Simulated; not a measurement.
The cell is COD entry 1523503, as deposited and not checked against the literature; nothing was relaxed. The listed cell was then made from it by scaling, straining or moving an atom.

ZrOs: DFT, PBE, PAW with the program's default frozen-core files, scalar-relativistic. What sets it apart from a plain run of this crystal: atom 2 (Os) moved by (0.0693, 0.0693, 0.0693) Å.

```yaml
crystal:
  lattice:
    - [3.263, 0.0, 0.0]
    - [0.0, 3.263, 0.0]
    - [0.0, 0.0, 3.263]
  atoms:
    - { symbol: Zr, position: [0.5, 0.5, 0.5] }
    - { symbol: Os, position: [0.021232608, 0.021232608, 0.021232608] }
kpoints:
  mp_grid: { grid: [13, 13, 13] }
scf:
  occupations: { method: fermi_dirac, width: 0.05 }
hamiltonian:
  xc: pbe
  pseudopotentials: { kind: paw }
output:
  forces: true
  stress: true
  eigenvalues: true
  efg: { contact_densities: true }
```

Output (standing set-up lines are left out):

```
Symmetry: 6 space group operations
Space group: R3m (ITA 160), of the structure as read, at distance tolerance 3.3e-5 Å
k-points: 231 of 2197 (time reversal used)
SCF iter   1: F=—  HF=-15569.405805 eV  |F-HF|=—  |Δ(HF+E_count)|=         —  Δρ=2.78e-3  dr2=2.88e-3  ethr=1.77e-3  ⟨swp⟩=4.1  Hψ=16976  notcnv=0
preconditioner: auto → none  [metal: Δε(μ)=0.046 eV  Ē_g=5.228 eV  σ=0.050 eV  W_gap=0.22  n_scr=6 (ndim 8)  ℏωp=21.8 eV  f_vac=0.000  D(μ)=0.63/eV (n_scr^D=0)  sad-step TF]
SCF iter   2: F=—  HF=-15569.406345 eV  |F-HF|=—  |Δ(HF+E_count)|=   5.40e-4  Δρ=1.73e-3  dr2=1.41e-3  ethr=1.03e-5  ⟨swp⟩=2.0  Hψ=6743  notcnv=0
SCF iter   3: F=—  HF=-15569.406222 eV  |F-HF|=—  |Δ(HF+E_count)|=   1.23e-4  Δρ=2.21e-4  dr2=2.25e-5  ethr=5.02e-6  ⟨swp⟩=2.0  Hψ=4571  notcnv=0
SCF iter   4: F=—  HF=-15569.406227 eV  |F-HF|=—  |Δ(HF+E_count)|=   5.38e-6  Δρ=9.96e-5  dr2=5.96e-6  ethr=8.04e-8  ⟨swp⟩=2.6  Hψ=6751  notcnv=0
iter 5 did not close the SCF: its close was put off for the readings that it lacked (scf_convergence_deferred on its scf_iter line)
SCF iter   5: F=-15569.406225 eV  HF=-15569.406225 eV  |F-HF|=2.85e-8  |Δ(HF+E_count)|=   1.89e-6  Δρ=2.27e-5  dr2=6.26e-8  ethr=2.13e-8  ⟨swp⟩=2.1  Hψ=5909  notcnv=0
SCF iter   6: F=-15569.406225 eV  HF=-15569.406225 eV  |F-HF|=2.75e-10  |Δ(HF+E_count)|=   4.12e-8  Δρ=3.57e-6  dr2=2.41e-9  ethr=2.24e-10  ⟨swp⟩=2.3  Hψ=13587  notcnv=0
SCF 1 converged in 6 iterations: F = -15569.406225 eV  dr2 = 2.41e-9
  greatest PAW one-centre occupation: 1.000 electrons in one spin orbital (limit 2), on the Os atom at site 1 (counted from 0), in its partial waves of l = 0
SCF converged after 6 iterations
Free energy (F): -15569.406225 eV
Harris-Foulkes:  -15569.406225 eV  (|F-HF|=2.75e-10)
Internal energy: -15569.401317 eV  (E = F + TS)
E sigma→0 (E₀):  -15569.403771 eV
Entropy (-TS):   -0.004908 eV (-2.454 meV/atom)
Fermi energy:    19.884783 eV
--- Per-component energies (eV) ---
  E_band       = -182.554322
  E_kinetic    = 899.336957
  E_local      = -1545.609228  (includes V_loc(G=0)·N_el)
  E_nonlocal   = 76.944434
  E_hartree    = 576.784331
  E_xc         = -429.948160
  E_vxc        = -477.013654  (∫ρ·V_xc dr)
  E_paw        = -11965.634358  (= ΣΔE_a)
  E_vpaw       = -289.780568  (= ΣTr[D̂ρ^β])
  E_aug_tail   = -0.000045  (compensation charges beyond the density's cutoff)
  E_ewald      = -3181.275248
  E_smearing   = -0.004908  (= −TS)
  E_closure    = -0.000000  (closes the sum)
  Σ components = -15569.406225   (vs F -15569.406225, Δ=0.00e0)
--- Forces (eV/Å), atoms counted from 1 ---
  atom   1  Zr     0.54376135     0.54376135     0.54376135
  atom   2  Os    -0.54376541    -0.54376541    -0.54376541
  max |Σ_I F_I| component: 4.06e-6 eV/Å
--- Stress (GPa, compression-positive) ---
        4.879065       0.367873       0.367873
        0.367873       4.879065       0.367873
        0.367873       0.367873       4.879065
  P = ⅓ Tr σ = 4.8791 GPa (48.791 kbar)
--- PAW observables at the nuclei: V_zz in 10²¹ V/m², potentials from the cell's mean, atoms counted from 1 ---
  atom   1  Zr V_zz =    +0.105388   η = 0.0000   by run symmetry: allowed
            electrostatic potential = -5936.570690 V   contact ρ = 490535.017477 e/Å³
  atom   2  Os V_zz =    +0.670486   η = 0.0000   by run symmetry: allowed
            electrostatic potential = -15461.518485 V   contact ρ = 10311594.666805 e/Å³
--- Band table (eV; the first three rows and the last of 231) ---
  k-point 0: bands = ["-66.0229", "-28.8552", "-25.4509", "-25.4452", "-25.4452", "-6.7228", "-6.7189", "-6.7189", "11.9182", "14.6932", "14.6932", "18.2391", "18.3119", "18.3119", "21.9704", "21.9704", "24.9749", "24.9749"]
  k-point 1: bands = ["-66.0228", "-28.8542", "-25.4521", "-25.4461", "-25.4447", "-6.7518", "-6.7206", "-6.7181", "12.0486", "14.7513", "14.7973", "18.2329", "18.2953", "18.3399", "21.7894", "22.0259", "24.5041", "24.5300"]
  k-point 2: bands = ["-66.0224", "-28.8515", "-25.4581", "-25.4462", "-25.4433", "-6.8381", "-6.7185", "-6.7156", "12.4278", "14.9226", "15.0896", "18.2012", "18.2538", "18.4416", "21.3040", "22.1600", "23.5733", "23.6084"]
  k-point 230: bands = ["-66.0162", "-28.7359", "-25.5157", "-25.5087", "-25.5086", "-7.1190", "-7.1142", "-7.1115", "16.7687", "16.9375", "16.9494", "17.7412", "17.7612", "17.8219", "20.5389", "20.5455", "24.0699", "25.0055"]
```

Cost: the run behind this (2 atoms in its input) took 10 s of wall time on one thread (processor not recorded). The program was a development build.
